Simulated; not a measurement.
# Why doesn't this ZnPtC6N6 calculation finish?

The cell (14 atoms) is ZnPtC6N6 in the coordinates of a database entry, unrelaxed (space group Fm-3m). Forces or pressure are large there, so the entry is far from the computed equilibrium and may be faulty or of a sample under other conditions. Source: COD entry 4100930; it may be a high-temperature, high-pressure or metastable form.

These are results of DFT, PBE, PAW, plane waves, scalar-relativistic (development build ahead of 0.2.0), not measurements.

```yaml
crystal:
  lattice:
    - [0.0, 5.261, 5.261]
    - [5.261, 0.0, 5.261]
    - [5.261, 5.261, 0.0]
  atoms:
    - { symbol: Zn, position: [0.5, 0.5, 0.5] }
    - { symbol: Pt, position: [0.0, 0.0, 0.0] }
    - { symbol: C, position: [0.1929, 0.1929, 0.8071] }
    - { symbol: C, position: [0.8071, 0.8071, 0.1929] }
    - { symbol: C, position: [0.8071, 0.1929, 0.1929] }
    - { symbol: C, position: [0.1929, 0.8071, 0.8071] }
    - { symbol: C, position: [0.1929, 0.8071, 0.1929] }
    - { symbol: C, position: [0.8071, 0.1929, 0.8071] }
    - { symbol: "N", position: [0.2957, 0.2957, 0.7043] }
    - { symbol: "N", position: [0.7043, 0.7043, 0.2957] }
    - { symbol: "N", position: [0.7043, 0.2957, 0.2957] }
    - { symbol: "N", position: [0.2957, 0.7043, 0.7043] }
    - { symbol: "N", position: [0.2957, 0.7043, 0.2957] }
    - { symbol: "N", position: [0.7043, 0.2957, 0.7043] }
hamiltonian:
  xc: pbe
  pseudopotentials: { kind: paw }
basis:
  ecutwfc: 420
kpoints:
  mp_grid: { grid: [3, 3, 3] }
scf:
  occupations: { method: fermi_dirac, width: 0.02 }
  lower_state_search: "off"
  algorithm: density_mixing
  max_iter: 70
  mixing: { algorithm: anderson, ndim: 1, beta: 0.05, preconditioner: none }
output:
  forces: true
  stress: true
```

The starting density is a sum of atomic densities corrected by a trained network, so it is already close to self-consistency.

Gaps of semilocal functionals run low against measured ones.

Launched as:
```sh
dft run input.yaml --threads 2 --pin off --max-ram 5120MiB --backend cpu --events-out ev --progress --plain --runs-dir out
```

It took 4.6 s on 2 threads of AMD EPYC 9R45 96-Core Processor (Zen 5) (shared host), peak memory 0.6 GiB.

| iteration | Harris–Foulkes energy + 19645 (eV) | density residual (eV) |
| --- | --- | --- |
| 1 | 0.1653 | 1.23e-01 |
| 2 | 0.1680 | 7.80e-02 |
| 3 | 0.1681 | 5.07e-02 |
| 4 | 0.1659 | 3.41e-02 |
| 5 | 0.1633 | 2.35e-02 |
| 6 | 0.1602 | 1.70e-02 |
| 7 | 0.1573 | 1.27e-02 |
| 14 | 0.1401 | 3.61e-03 |
| 20 | 0.1313 | 1.78e-03 |
| 26 | 0.1262 | 9.26e-04 |
| 32 | 0.1232 | 4.88e-04 |
| 39 | 0.1212 | 2.33e-04 |
| 45 | 0.1203 | 1.24e-04 |
| 51 | 0.1198 | 6.66e-05 |
| 57 | 0.1195 | 3.57e-05 |
| 64 | 0.1194 | 1.73e-05 |
| 66 | 0.1194 | 1.40e-05 |
| 67 | 0.1194 | 1.26e-05 |
| 68 | 0.1194 | 1.14e-05 |
| 69 | 0.1194 | 1.03e-05 |
| 70 | 0.1193 | 9.25e-06 |

The run ends with: did not converge after 70 iterations: dr2 = 9.25e-6 (threshold 1.00e-7), under the density mixer `anderson` [...]

Task: What is the cause, and what cures it?

Result: The residual is still falling at the end, but too slowly: by 4.1 decades in 70 iterations (from 1.2e-01 to 9.2e-06 eV); the run has run out of iterations. The setting at fault is “linear mixing, β 0.05, no preconditioner”: with the default settings (MSR1 mixing, preconditioner Resta) the same cell converges in 8 iterations, with a gap of 5.35 eV on the k-mesh. With simple mixing and a small β each step removes only a small part of the error. Changes that cure it: iteration limit raised to 200 (115 iterations); mixing history raised to 8 (14 iterations). No help: Kerker preconditioner added (still too slow, last residual 1e-03 eV); β raised to 0.5 (cycles, last residual 1e+04 eV).
